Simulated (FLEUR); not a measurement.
# TiSe2 (P-3m1) in FLEUR: further runs

One crystal, TiSe2, is run at these levels: RPBE; tasks: band structure, equation of state.

The COD entry that gives the cell may itself be a prediction, so a difference from it is no test against experiment.

Program: FLEUR MaX-R8.1 (later development tree). These are calculated values, not measurements. Logs are shortened: lines on timing, memory, paths and dates and some standing lists are left out, and cuts for length are marked.

## 1. The crystal as given

Symmetry: P-3m1, No. 164, trigonal system. The conventional cell has a = 3.536 Å, b = 3.536 Å, c = 6.004 Å, α = 90.00°, β = 90.00°, γ = 120.00°. Se (site symmetry 3m) is surrounded by 3 Ti at 2.55 Å. Ti (site symmetry -3m) is surrounded by 6 Se at 2.55 Å.

## 2. Band structure, RPBE

File inp.xml:

```xml
<?xml version="1.0" encoding="UTF-8" standalone="no"?>
<fleurInput fleurInputVersion="0.39">
   <comment>
      TiSe2                                                                                               
   </comment>
   <calculationSetup>
      <cutoffs Kmax="4.39" Gmax="13.6" GmaxXC="13.6" numbands="0"/>
      <scfLoop itmax="60" minDistance="0.00001" maxIterBroyd="15" imix="Anderson" alpha="0.05" precondParam="0.0" spinf="2.0" sdNocoIR="T"/>
      <coreElectrons ctail="T" frcor="F" kcrel="0" coretail_lmax="0"/>
      <xcFunctional name="Rpbe" relativisticCorrections="F"/>
      <magnetism jspins="1"/>
      <soc l_soc="F" theta="0.0" phi="0.0" spav="F"/>
      <expertModes spex="0" secvar="F"/>
      <geometryOptimization l_f="F" forcealpha="1.0" forcemix="BFGS" epsdisp="0.00001" epsforce="0.00001"/>
      <ldaU l_linMix="F" mixParam="0.05" spinf="1.0"/>
   </calculationSetup>
   <cell>
      <bzIntegration valenceElectrons="44.0" mode="hist" fermiSmearingEnergy="0.00183747">
         <kPointListSelection listName="default-1"/>
         <!-- k-points included here -->
         <xi:include xmlns:xi="http://www.w3.org/2001/XInclude" href="kpts.xml"> </xi:include>
      </bzIntegration>
      <!-- symmetry operations included here -->
      <xi:include xmlns:xi="http://www.w3.org/2001/XInclude" href="sym.xml"> </xi:include>
      <bulkLattice scale="1.0">
[... 32 lines left out ...]
         <energyParameters s="4" p="4" d="3" f="4"/>
         <lo type="SCLO" l="0" n="3" eDeriv="0"/>
         <lo type="SCLO" l="1" n="3" eDeriv="0"/>
         <lo type="SCLO" l="1" n="3" eDeriv="1"/>
         <lo type="SCLO" l="2" n="3" eDeriv="2"/>
         <lo type="SCLO" l="3" n="4" eDeriv="2"/>
      </species>
   </atomSpecies>
   <atomGroups>
      <atomGroup species="Selenium (Se)">
         <relPos label="                   1">-1.000/3.000 1.000/3.000 -.2552000000</relPos>
         <relPos label="                   2">1.000/3.000 -1.000/3.000 .2552000000</relPos>
         <force calculate="T" relaxXYZ="TTT"/>
      </atomGroup>
      <atomGroup species="Titanium (Ti)">
         <relPos label="                   3">.0000000000 .0000000000 .0000000000</relPos>
         <force calculate="T" relaxXYZ="TTT"/>
      </atomGroup>
   </atomGroups>
   <output dos="F" band="F" slice="F">
      <checks vchk="F" cdinf="F"/>
      <bandDOS minEnergy="-.5*Htr" maxEnergy="0.5*Htr" sigma="0.015" storeEVData="T"/>
      <vacuumDOS vacdos="F" integ="F" star="F" nstars="0" locx1="0.0" locy1="0.0" locx2="0.0" locy2="0.0" nstm="0" tworkf="0.0"/>
      <unfoldingBand unfoldBand="F" supercellX="1" supercellY="1" supercellZ="1"/>
      <plotting iplot="0" polar="F">
         <plot TwoD="T" vec1="  1.0  0.0  0.0" vec2="  0.0  1.0  0.0" vec3="  0.0  0.0  1.0" zero="  0.0  0.0  0.0" file="plot"/>
      </plotting>
      <chargeDensitySlicing numkpt="0" minEigenval="0.0" maxEigenval="0.0" nnne="0" pallst="F"/>
      <specialOutput eonly="F"/>
      <moessbauerParams electricFieldGradient="T" isomerShift="T" coreHyperfine="T" valenceHyperfine="T"/>
      <magneticCircularDichroism mcd="F" energyLo="-10.0" energyUp="0.0"/>
   </output>
  <!-- We include the file relax.xml here to enable relaxations (see documentation) -->
  <xi:include xmlns:xi="http://www.w3.org/2001/XInclude" href="relax.xml"> <xi:fallback/> </xi:include>
</fleurInput>
```

File crystal.txt:

```
TiSe2
&input cartesian=F /
3.5360000000  0.0000000000  0.0000000000
-1.7680000000  3.0622658278  0.0000000000
0.0000000000  0.0000000000  6.0040000000
1.8897261246
1.0 1.0 1.0

3
34 0.6666666667  0.3333333333  0.7448000000
34 0.3333333333  0.6666666667  0.2552000000
22 0.0000000000  0.0000000000  0.0000000000

&kpt div1=9 div2=9 div3=5 gamma=T /
```

File inp.xml (bands):

```
<?xml version="1.0" encoding="UTF-8" standalone="no"?>
<fleurInput fleurInputVersion="0.39">
   <comment>
      TiSe2                                                                                               
   </comment>
   <calculationSetup>
      <cutoffs Kmax="4.39" Gmax="13.6" GmaxXC="13.6" numbands="0"/>
      <scfLoop itmax="60" minDistance="0.00001" maxIterBroyd="15" imix="Anderson" alpha="0.05" precondParam="0.0" spinf="2.0" sdNocoIR="T"/>
      <coreElectrons ctail="T" frcor="F" kcrel="0" coretail_lmax="0"/>
      <xcFunctional name="Rpbe" relativisticCorrections="F"/>
      <magnetism jspins="1"/>
      <soc l_soc="F" theta="0.0" phi="0.0" spav="F"/>
      <expertModes spex="0" secvar="F"/>
      <geometryOptimization l_f="F" forcealpha="1.0" forcemix="BFGS" epsdisp="0.00001" epsforce="0.00001"/>
      <ldaU l_linMix="F" mixParam="0.05" spinf="1.0"/>
   </calculationSetup>
   <cell>
      <bzIntegration valenceElectrons="44.0" mode="hist" fermiSmearingEnergy="0.00183747">
         <kPointListSelection listName="path-1"/>
         <!-- k-points included here -->
         <xi:include xmlns:xi="http://www.w3.org/2001/XInclude" href="kpts.xml"> </xi:include>
      </bzIntegration>
      <!-- symmetry operations included here -->
      <xi:include xmlns:xi="http://www.w3.org/2001/XInclude" href="sym.xml"> </xi:include>
      <bulkLattice scale="1.0">
[... 32 lines left out ...]
         <energyParameters s="4" p="4" d="3" f="4"/>
         <lo type="SCLO" l="0" n="3" eDeriv="0"/>
         <lo type="SCLO" l="1" n="3" eDeriv="0"/>
         <lo type="SCLO" l="1" n="3" eDeriv="1"/>
         <lo type="SCLO" l="2" n="3" eDeriv="2"/>
         <lo type="SCLO" l="3" n="4" eDeriv="2"/>
      </species>
   </atomSpecies>
   <atomGroups>
      <atomGroup species="Selenium (Se)">
         <relPos label="                   1">-1.000/3.000 1.000/3.000 -.2552000000</relPos>
         <relPos label="                   2">1.000/3.000 -1.000/3.000 .2552000000</relPos>
         <force calculate="T" relaxXYZ="TTT"/>
      </atomGroup>
      <atomGroup species="Titanium (Ti)">
         <relPos label="                   3">.0000000000 .0000000000 .0000000000</relPos>
         <force calculate="T" relaxXYZ="TTT"/>
      </atomGroup>
   </atomGroups>
   <output dos="F" band="T" slice="F">
      <checks vchk="F" cdinf="F"/>
      <bandDOS minEnergy="-.5*Htr" maxEnergy="0.5*Htr" sigma="0.015" storeEVData="T"/>
      <vacuumDOS vacdos="F" integ="F" star="F" nstars="0" locx1="0.0" locy1="0.0" locx2="0.0" locy2="0.0" nstm="0" tworkf="0.0"/>
      <unfoldingBand unfoldBand="F" supercellX="1" supercellY="1" supercellZ="1"/>
      <plotting iplot="0" polar="F">
         <plot TwoD="T" vec1="  1.0  0.0  0.0" vec2="  0.0  1.0  0.0" vec3="  0.0  0.0  1.0" zero="  0.0  0.0  0.0" file="plot"/>
      </plotting>
      <chargeDensitySlicing numkpt="0" minEigenval="0.0" maxEigenval="0.0" nnne="0" pallst="F"/>
      <specialOutput eonly="F"/>
      <moessbauerParams electricFieldGradient="T" isomerShift="T" coreHyperfine="T" valenceHyperfine="T"/>
      <magneticCircularDichroism mcd="F" energyLo="-10.0" energyUp="0.0"/>
   </output>
  <!-- We include the file relax.xml here to enable relaxations (see documentation) -->
  <xi:include xmlns:xi="http://www.w3.org/2001/XInclude" href="relax.xml"> <xi:fallback/> </xi:include>
</fleurInput>
```

Potentials or basis: all-electron, FLAPW.

The run is started by

```sh
> inpgen -f crystal.txt -profile fastHighL
> # inp.xml edited to the form shown
> fleur_MPI
> fleur_MPI   # second run, on inp.xml (bands)
```

The log of the run:

```text
Welcome to FLEUR        (www.flapw.de)
      MaX-Release 8.1          (www.max-centre.eu)

 ========== k-point set info ==========
 Selected k-point list: default-1
 k-point list type: mesh
 9 x 9 x 5
 Number of k points: 50

 ------------Calculation Setup---------------------------
 Number of MPI-tasks      :            1
 Number of PE/node        :            1
 Number of OMP-threads    :            1
 Most efficient MPI parallelization for:
           1           2           5          10          25          50
 Additional eigenvalue parallelization possible
 Number of basis functions:          738
 Approximate size of matrices (H+S) per k-point:         0.008 GB
 --------------------------------------------------------
 Iteration:     1   Distance:       8.36163088 me/bohr^3
 Iteration:     2   Distance:       7.45097359 me/bohr^3
 Iteration:     3   Distance:       4.00152576 me/bohr^3
 Iteration:     4   Distance:       4.07219264 me/bohr^3
 Iteration:     5   Distance:       2.98123870 me/bohr^3
 Iteration:     6   Distance:       0.84079276 me/bohr^3
 Iteration:     7   Distance:       0.56028882 me/bohr^3
 Iteration:     8   Distance:       0.18692291 me/bohr^3
 Iteration:     9   Distance:       0.10939410 me/bohr^3
 Iteration:    10   Distance:       0.03106261 me/bohr^3
 Iteration:    11   Distance:       0.02844801 me/bohr^3
 Iteration:    12   Distance:       0.00605882 me/bohr^3
 Iteration:    13   Distance:       0.00127887 me/bohr^3
 Iteration:    14   Distance:       0.00057545 me/bohr^3
 Iteration:    15   Distance:       0.00025957 me/bohr^3
 Iteration:    16   Distance:       0.00017466 me/bohr^3
 Iteration:    17   Distance:       0.00010313 me/bohr^3
 Iteration:    18   Distance:       0.00002853 me/bohr^3
 Iteration:    19   Distance:       0.00000903 me/bohr^3

 ********************************************************************
 Run finished successfully
 Stop message:
   all done
 ********************************************************************
```

Wall time 2.2 min (1 thread of Intel Xeon Platinum 8488C (Sapphire Rapids), shared host); peak memory 0.08 GiB.

Results:

```yaml
Free_energy: -155513.4887 eV
Band_gap_along_the_path: none (metal or under the smearing width)
Valence_electrons_inside_the_program's_atomic_spheres: Se 14.04; Ti 9.91 (radii Se 2.23, Ti 2.23 bohr)
```

Levels at the corners of the path, in eV from the Fermi level:
| point | band 20 | band 21 | band 22 | band 23 | band 24 | band 25 |
| --- | --- | --- | --- | --- | --- | --- |
| Γ | 0.08 | 0.37 | 0.37 | 0.47 | 0.47 | 0.69 |
| M | -2.76 | -2.38 | -1.48 | 0.11 | 1.37 | 1.77 |
| K | -2.65 | -2.65 | -2.47 | 1.14 | 1.64 | 1.64 |
| Γ | 0.08 | 0.37 | 0.37 | 0.47 | 0.47 | 0.69 |
| A | -2.35 | 0.16 | 0.16 | 0.46 | 0.46 | 1.24 |
| L | -2.59 | -1.31 | -1.10 | -0.13 | 1.37 | 1.74 |
| H | -3.17 | -2.17 | -2.17 | 1.15 | 1.30 | 1.30 |
| A | -2.35 | 0.16 | 0.16 | 0.46 | 0.46 | 1.24 |
| L | -2.59 | -1.31 | -1.10 | -0.13 | 1.37 | 1.74 |
| M | -2.76 | -2.38 | -1.48 | 0.11 | 1.37 | 1.77 |
| K | -2.65 | -2.65 | -2.47 | 1.14 | 1.64 | 1.64 |
| H | -3.17 | -2.17 | -2.17 | 1.15 | 1.30 | 1.30 |

Core levels (eV from the Fermi level):
| atom | levels |
| --- | --- |
| 1 Se | 1s1/2 -12495.7, 2s1/2 -1600.2, 2p1/2 -1434.1, 2p3/2 -1392.4, 3s1/2 -207.7, 3p1/2 -150.9, 3p3/2 -145.0 |
| 2 Se | 1s1/2 -12495.7, 2s1/2 -1600.2, 2p1/2 -1434.1, 2p3/2 -1392.4, 3s1/2 -207.7, 3p1/2 -150.9, 3p3/2 -145.0 |
| 3 Ti | 1s1/2 -4863.7, 2s1/2 -532.0, 2p1/2 -442.7, 2p3/2 -437.0 |

Caveat: this functional lacks dispersion, which binds the layers, so the pressure and a relaxed spacing across them are unreliable.

## 3. Equation of state, RPBE, 20.37 Å³/atom (volume scaled by 0.94)

Changes to inp.xml since step 2:

```diff
@@ -6,3 +6,3 @@
    <calculationSetup>
-      <cutoffs Kmax="4.39" Gmax="13.6" GmaxXC="13.6" numbands="0"/>
+      <cutoffs Kmax="4.52" Gmax="14.0" GmaxXC="14.0" numbands="0"/>
       <scfLoop itmax="60" minDistance="0.00001" maxIterBroyd="15" imix="Anderson" alpha="0.05" precondParam="0.0" spinf="2.0" sdNocoIR="T"/>
@@ -24,3 +24,3 @@
       <xi:include xmlns:xi="http://www.w3.org/2001/XInclude" href="sym.xml"> </xi:include>
-      <bulkLattice scale="1.0">
+      <bulkLattice scale="0.9795861087">
          <bravaisMatrix>
@@ -34,3 +34,3 @@
       <species name="Selenium (Se)" element="Se" atomicNumber="34">
-         <mtSphere radius="2.23" gridPoints="737" logIncrement="0.017"/>
+         <mtSphere radius="2.17" gridPoints="737" logIncrement="0.017"/>
          <atomicCutoffs lmax="9" lnonsphr="7"/>
@@ -49,3 +49,3 @@
       <species name="Titanium (Ti)" element="Ti" atomicNumber="22">
-         <mtSphere radius="2.23" gridPoints="737" logIncrement="0.016"/>
+         <mtSphere radius="2.17" gridPoints="737" logIncrement="0.016"/>
          <atomicCutoffs lmax="9" lnonsphr="7"/>
```

Potentials or basis: all-electron, FLAPW.

The run is started by

```sh
> inpgen -f crystal.txt -profile fastHighL
> # inp.xml edited to the form shown
> fleur_MPI
```

It took 2.4 min on 1 thread of Intel Xeon Platinum 8488C (Sapphire Rapids), shared host; peak memory 0.09 GiB.

Results (log left out):

| Item | Value |
| --- | --- |
| Free energy | -155513.3236 eV |
| Band gap on the k mesh | none (metal or under the smearing width) |
| Valence electrons inside the program's atomic spheres | Se 13.88; Ti 9.86 (radii Se 2.17, Ti 2.17 bohr) |

Caveat: this functional lacks dispersion, which binds the layers, so the pressure and a relaxed spacing across them are unreliable.

## 4. Equation of state, RPBE, 20.80 Å³/atom (volume scaled by 0.96)

Changes to inp.xml since step 3:

```diff
@@ -24,3 +24,3 @@
       <xi:include xmlns:xi="http://www.w3.org/2001/XInclude" href="sym.xml"> </xi:include>
-      <bulkLattice scale="0.9795861087">
+      <bulkLattice scale="0.9864848297">
          <bravaisMatrix>
```

The run is started by

```sh
> inpgen -f crystal.txt -profile fastHighL
> # inp.xml edited to the form shown
> fleur_MPI
```

Run time: 2.5 min. Hardware: 1 thread of Intel Xeon Platinum 8488C (Sapphire Rapids), shared host; peak memory 0.09 GiB.

It converged, with:

| Quantity | Value |
| --- | --- |
| Free energy | -155513.3955 eV |
| Band gap on the k mesh | none (metal or under the smearing width) |
| Valence electrons inside the program's atomic spheres | Se 13.87; Ti 9.83 (radii Se 2.17, Ti 2.17 bohr) |

Caveat: this functional lacks dispersion, which binds the layers, so the pressure and a relaxed spacing across them are unreliable.

## 5. Equation of state, RPBE, 21.67 Å³/atom

Changes to inp.xml since step 4:

```diff
@@ -24,3 +24,3 @@
       <xi:include xmlns:xi="http://www.w3.org/2001/XInclude" href="sym.xml"> </xi:include>
-      <bulkLattice scale="0.9864848297">
+      <bulkLattice scale="1.0000000000">
          <bravaisMatrix>
```

The run is started by

```sh
> inpgen -f crystal.txt -profile fastHighL
> # inp.xml edited to the form shown
> fleur_MPI
```

It took 2.6 min on 1 thread of Intel Xeon Platinum 8488C (Sapphire Rapids), shared host; peak memory 0.09 GiB.

Results (log left out):

```
Free energy                                           : -155513.4885 eV
Band gap on the k mesh                                : none (metal or under the smearing width)
Valence electrons inside the program's atomic spheres : Se 13.85; Ti 9.78 (radii Se 2.17, Ti 2.17 bohr)
```

Caveat: this functional lacks dispersion, which binds the layers, so the pressure and a relaxed spacing across them are unreliable.

## 6. Equation of state, RPBE, 22.54 Å³/atom (volume scaled by 1.04)

Changes to inp.xml since step 5:

```diff
@@ -24,3 +24,3 @@
       <xi:include xmlns:xi="http://www.w3.org/2001/XInclude" href="sym.xml"> </xi:include>
-      <bulkLattice scale="1.0000000000">
+      <bulkLattice scale="1.0131594038">
          <bravaisMatrix>
```

Potentials or basis: all-electron, FLAPW.

The run is started by

```sh
> inpgen -f crystal.txt -profile fastHighL
> # inp.xml edited to the form shown
> fleur_MPI
```

Wall time 3 min (1 thread of Intel Xeon Platinum 8488C (Sapphire Rapids), shared host); peak memory 0.09 GiB.

It converged, with:

* Free energy: -155513.5241 eV
* Band gap on the k mesh: none (metal or under the smearing width)
* Valence electrons inside the program's atomic spheres: Se 13.83; Ti 9.74 (radii Se 2.17, Ti 2.17 bohr)

Caveat: this functional lacks dispersion, which binds the layers, so the pressure and a relaxed spacing across them are unreliable.

## 7. Equation of state, RPBE, 22.97 Å³/atom (volume scaled by 1.06)

Changes to inp.xml since step 6:

```diff
@@ -24,3 +24,3 @@
       <xi:include xmlns:xi="http://www.w3.org/2001/XInclude" href="sym.xml"> </xi:include>
-      <bulkLattice scale="1.0131594038">
+      <bulkLattice scale="1.0196128224">
          <bravaisMatrix>
```

The run is started by

```sh
> inpgen -f crystal.txt -profile fastHighL
> # inp.xml edited to the form shown
> fleur_MPI
```

Wall time 3.4 min (1 thread of Intel Xeon Platinum 8488C (Sapphire Rapids), shared host); peak memory 0.09 GiB.

Results (log left out):

| Item | Value |
| --- | --- |
| Free energy | -155513.5237 eV |
| Band gap on the k mesh | none (metal or under the smearing width) |
| Valence electrons inside the program's atomic spheres | Se 13.82; Ti 9.72 (radii Se 2.17, Ti 2.17 bohr) |

Caveat: this functional lacks dispersion, which binds the layers, so the pressure and a relaxed spacing across them are unreliable.

## 8. Equation of state, RPBE

This step only gathers the single runs of the series.

What came out:

```yaml
Equilibrium_volume: 22.74 Å³/atom
Bulk_modulus_at_fixed_shape_and_positions: 72 GPa
Pressure_derivative_of_the_bulk_modulus: "4.2 (rough: it moves with the points fitted)"
```

Energy against volume, from the lowest point:
```
volume (Å³/atom)  energy (meV/atom)
          20.371              66.82
          20.804              42.84
          21.671              11.85
          22.538               0.00
          22.971               0.13
```

Caveat: the cell was scaled at fixed shape and fractional positions, which overstates the stiffness of a crystal with free parameters, most of all of layers and chains; this functional lacks dispersion, which binds the layers, so the pressure and a relaxed spacing across them are unreliable.
